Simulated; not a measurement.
## Calculated with an electronic-structure code: Ga₂Pt, vacancy hop by nudged elastic band

Input:

```yaml
crystal:
  lattice:
    - [0.0, 5.899646, 5.899646]
    - [5.899646, 0.0, 5.899646]
    - [5.899646, 5.899646, 0.0]
  atoms:
    - { symbol: Pt, position: [-0.00488522, 0.00251564, -0.00027025] }
    - { symbol: Ga, position: [0.12492348, 0.12698401, 0.12669282] }
    - { symbol: Ga, position: [0.37638067, 0.37544621, 0.37161518] }
    - { symbol: Pt, position: [0.00421385, -0.00327463, 0.49889209] }
    - { symbol: Ga, position: [0.12949316, 0.12226762, 0.62191516] }
    - { symbol: Ga, position: [0.3776485, 0.37118941, 0.87555002] }
    - { symbol: Pt, position: [0.00592256, 0.49322996, -0.00249767] }
    - { symbol: Ga, position: [0.12640123, 0.62264848, 0.12620358] }
    - { symbol: Ga, position: [0.37635285, 0.8719195, 0.37698556] }
    - { symbol: Pt, position: [-0.00062187, 0.49701431, 0.50057467] }
    - { symbol: Ga, position: [0.1260752, 0.62382119, 0.62668391] }
    - { symbol: Ga, position: [0.37208732, 0.87993694, 0.8707353] }
    - { symbol: Pt, position: [0.49688343, 0.00066259, 0.00185104] }
    - { symbol: Ga, position: [0.62252037, 0.12801916, 0.12404394] }
    - { symbol: Ga, position: [0.87103278, 0.37260125, 0.37718035] }
    - { symbol: Pt, position: [0.49872983, -0.00403636, 0.50410391] }
    - { symbol: Ga, position: [0.62677384, 0.12633381, 0.62255531] }
    - { symbol: Ga, position: [0.87863837, 0.37526999, 0.87434582] }
    - { symbol: Pt, position: [0.49951888, 0.4980305, 0.00049536] }
    - { symbol: Ga, position: [0.6223589, 0.62834254, 0.12540669] }
    - { symbol: Pt, position: [0.49795529, 0.50358145, 0.49761575] }
    - { symbol: Ga, position: [0.62288049, 0.62439276, 0.62844533] }
    - { symbol: Ga, position: [0.87467552, 0.87878915, 0.87578503] }
kpoints:
  mp_grid: { grid: [2, 2, 2] }
magnetization:
  spin_polarized: false
scf:
  occupations: { method: gaussian, width: 0.1 }
hamiltonian:
  pseudopotentials: { kind: paw }
  xc: pbe
basis:
  ecutwfc: 420
neb:
  images: 5
  relax_end_points: true
  climbing: true
  f_tol: 0.1
  max_iterations: 40
  order_check: false
  final_atoms:
    - { symbol: Pt, position: [-0.00488522, 0.00251564, -0.00027025] }
    - { symbol: Ga, position: [0.12492348, 0.12698401, 0.12669282] }
    - { symbol: Ga, position: [0.37638067, 0.37544621, 0.37161518] }
    - { symbol: Pt, position: [0.00421385, -0.00327463, 0.49889209] }
    - { symbol: Ga, position: [0.12949316, 0.12226762, 0.62191516] }
    - { symbol: Ga, position: [0.3776485, 0.37118941, 0.87555002] }
    - { symbol: Pt, position: [0.00592256, 0.49322996, -0.00249767] }
    - { symbol: Ga, position: [-0.12871834, 0.87102711, 0.37833335] }
    - { symbol: Ga, position: [0.37635285, 0.8719195, 0.37698556] }
    - { symbol: Pt, position: [-0.00062187, 0.49701431, 0.50057467] }
    - { symbol: Ga, position: [0.1260752, 0.62382119, 0.62668391] }
    - { symbol: Ga, position: [0.37208732, 0.87993694, 0.8707353] }
    - { symbol: Pt, position: [0.49688343, 0.00066259, 0.00185104] }
    - { symbol: Ga, position: [0.62252037, 0.12801916, 0.12404394] }
    - { symbol: Ga, position: [0.87103278, 0.37260125, 0.37718035] }
    - { symbol: Pt, position: [0.49872983, -0.00403636, 0.50410391] }
    - { symbol: Ga, position: [0.62677384, 0.12633381, 0.62255531] }
    - { symbol: Ga, position: [0.87863837, 0.37526999, 0.87434582] }
    - { symbol: Pt, position: [0.49951888, 0.4980305, 0.00049536] }
    - { symbol: Ga, position: [0.6223589, 0.62834254, 0.12540669] }
    - { symbol: Pt, position: [0.49795529, 0.50358145, 0.49761575] }
    - { symbol: Ga, position: [0.62288049, 0.62439276, 0.62844533] }
    - { symbol: Ga, position: [0.87467552, 0.87878915, 0.87578503] }
```

The command:

```bash
dft run input.yaml --threads 4 --pin off --max-ram 8192MiB --backend cpu --events-out ev --progress --plain --runs-dir out
```

Origin of the cell: a database entry, scaled a little.

The cell is 2×2×2 cells of Ga2Pt with one Ga taken out; atom 8 (Ga) hops into the empty site, 2.95 Å away before the end points are relaxed. All atoms were shaken by about 0.02 Å first.

Output (shortened):

```
SCF iter   1: F=—  HF=-156941.245195 eV  Δρ=4.38e-3  dr2=2.78e-1  defer=79
SCF iter   2: F=—  HF=-156941.206792 eV  Δρ=2.26e-3  dr2=4.45e-2  defer=100
SCF iter   3: F=—  HF=-156941.203330 eV  Δρ=1.26e-3  dr2=1.41e-2  defer=100
[… 4 lines left out …]
SCF iter   8: F=—  HF=-156941.200755 eV  Δρ=1.22e-5  dr2=9.58e-7  defer=100
SCF iter   9: F=—  HF=-156941.200755 eV  Δρ=4.74e-6  dr2=1.69e-7  defer=100
SCF iter  10: F=-156941.200755 eV  HF=-156941.200755 eV  Δρ=2.10e-6  dr2=2.23e-8
NEB iter   1: max|band force component| = 3.141e0 eV/Å  barrier→ = 1.5697 eV  barrier← = 1.5698 eV  Δτ_max = 0.1810 Å  (69 SCF iters)
NEB iter   2: max|band force component| = 3.706e-1 eV/Å  barrier→ = 0.7111 eV  barrier← = 0.7112 eV  CI = image 3  Δτ_max = 0.0937 Å  (45 SCF iters)
NEB iter   3: max|band force component| = 1.498e-1 eV/Å  barrier→ = 0.6289 eV  barrier← = 0.6290 eV  CI = image 3  Δτ_max = 0.0967 Å  (47 SCF iters)
NEB iter   4: max|band force component| = 1.070e-1 eV/Å  barrier→ = 0.5959 eV  barrier← = 0.5959 eV  CI = image 3  Δτ_max = 0.0260 Å  (47 SCF iters)
NEB iter   5: max|band force component| = 2.912e-2 eV/Å  barrier→ = 0.5941 eV  barrier← = 0.5942 eV  CI = image 3  Δτ_max = 0.0000 Å  (39 SCF iters)
--- NEB band (7 images, 5 band iterations, 247 SCF iterations, 66 more in tests of the images' electronic states and relaxations of end points) ---
  forward barrier  = 0.594135 eV
  backward barrier = 0.594203 eV
  lagrangian_above_aufbau_ev (what the smearing adds, to first order; not taken off the barriers): saddle image -0.040490 eV, end points -0.079325 and -0.079861 eV
  climbing image's point = of an order that was not read
  energies are F+E_penalty+E_count in eV, relative to image 0
  image     s (Å)  Δ vs image 0  max|band force component| (eV/Å)
      0    0.0000      0.000000                                 —
      1    0.5912      0.062252                          2.892e-2
      2    1.1821      0.346778                          2.128e-2
  *   3    1.7727      0.594135                          1.934e-2
      4    2.3634      0.346642                          2.125e-2
      5    2.9545      0.062163                          2.912e-2
      6    3.5459     -0.000068                                 —
```

The converged band:

| image | path over all atoms (Å) | ΔF (eV) | Ga x | y | z (Å) |
| --- | --- | --- | --- | --- | --- |
| 0 | 0.00 | 0.000 | 4.49 | 1.48 | 4.42 |
| 1 | 0.59 | 0.062 | 4.78 | 1.48 | 4.42 |
| 2 | 1.18 | 0.347 | 5.31 | 1.48 | 4.43 |
| 3 | 1.77 | 0.594 | 5.90 | 1.48 | 4.43 |
| 4 | 2.36 | 0.347 | 6.49 | 1.48 | 4.43 |
| 5 | 2.95 | 0.062 | 7.02 | 1.48 | 4.42 |
| 6 | 3.55 | 0.000 | 7.31 | 1.48 | 4.42 |

Highest image (3), forces in eV/Å:

```xyz
23
Lattice="0.000 5.900 5.900 5.900 0.000 5.900 5.900 5.900 0.000" Properties=species:S:1:pos:R:3:forces:R:3 pbc="T T T" image=3
Pt   -0.002   -0.219    0.215    0.000   -0.009    0.004
Ga    1.475    1.426    1.519    0.009   -0.002   -0.002
Ga    4.420    4.471    4.373   -0.009   -0.002   -0.002
Pt    2.768    2.923   -0.030   -0.004    0.000    0.000
Ga    4.144    4.423    1.471   -0.003   -0.002   -0.003
Ga    7.523    7.374    4.421    0.019    0.000    0.000
Pt    3.125    0.025    2.972   -0.004   -0.002   -0.002
Ga    5.897    1.484    4.431    0.000    0.007    0.005
Ga    7.248    4.424    7.371    0.007    0.001    0.000
Pt    5.897    3.167    2.728    0.000    0.003   -0.009
Ga    7.374    4.471    4.373    0.009   -0.002   -0.001
Ga   10.320    7.326    7.418   -0.009   -0.002   -0.002
Pt   -0.002    2.883    3.013    0.000    0.000   -0.001
Ga    1.475    4.378    4.470    0.006    0.004    0.003
Ga    4.419    7.423    7.325   -0.005    0.003    0.004
Pt    2.770    5.925    2.972    0.004   -0.002   -0.002
Ga    4.271    7.374    4.422   -0.019    0.000    0.000
Ga    7.651   10.323    7.370    0.003   -0.002   -0.003
Pt    3.127    2.923    5.869    0.004    0.000    0.001
Ga    4.547    4.424    7.371   -0.007    0.001    0.000
Pt    5.897    5.966    5.830    0.000   -0.001    0.000
Ga    7.375    7.423    7.324    0.005    0.002    0.004
Ga   10.319   10.277   10.369   -0.006    0.004    0.003
```

Barrier of this path: 0.59 eV forwards, 0.59 eV backwards, after 5 band iterations.

Caveats: no moments, though an odd count or open d shells may carry them; no spin-orbit coupling, though heavy elements are present; the k mesh is coarse if the cell is a metal; a small cell with a neutral vacancy and no spin, whose shape can make like sites unlike; the cell is held at a rescaled volume, and strain moves barriers; the hop was drawn among near neighbours and need not be the easiest path; few images and a loose tolerance, and neither the top nor the ends were tested for their order.

It ran for 7.5 min on 4 threads of Intel(R) Xeon(R) Platinum 8375C CPU @ 2.90GHz (Ice Lake) (shared host), peak memory 3.4 GiB, from the program's own first density.
